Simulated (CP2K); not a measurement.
## Ti2Ag in CP2K: the effect of pseudo set

Ti2Ag, a slab with vacuum:

```
Ti Ag
1.0
     2.94533    0.00000    0.00000
     0.00000    2.94533    0.00000
     0.00000    0.00000   24.96781
Ti Ag
4 2
Direct
  0.00000 0.00000 0.30039
  0.00000 0.00000 0.46283
  0.50000 0.50000 0.53717
  0.50000 0.50000 0.69961
  0.50000 0.50000 0.38161
  0.00000 0.00000 0.61839
```

Alike in all runs:

| Quantity | Value |
| --- | --- |
| Program | CP2K 2026.2 |
| Task | work function |
| Functional | PBE |
| Density cutoff | 6123 eV |
| k mesh | 7 × 7 × 1 |
| Occupations | fermi-dirac, width 0.05 eV |
| Spin | no spin polarisation |

```tsv
pseudo set	largest force (eV/Å)	work function (eV)
PBE	0.11	3.67
PADE	0.11	3.65
BLYP	0.11	3.68
SCAN	?	?
PBE0	0.43	3.61
```

**Question.** What does the run with pseudo set SCAN give?

**Answer.** Largest force 0.28 eV/Å; work function 3.60 eV.

Caveats: the potentials were made for another functional, which shifts forces and pressure (some runs).

Timing: 5 timed runs behind this took 33 to 35 s of wall time each (median 34 s), on 4 MPI ranks of Arm Neoverse V2. Launch command: `OMP_NUM_THREADS=1 mpirun -n 4 cp2k.psmp -i ti2ag_workfunction.inp -o ti2ag_workfunction.out`. The hosts were shared with other jobs.
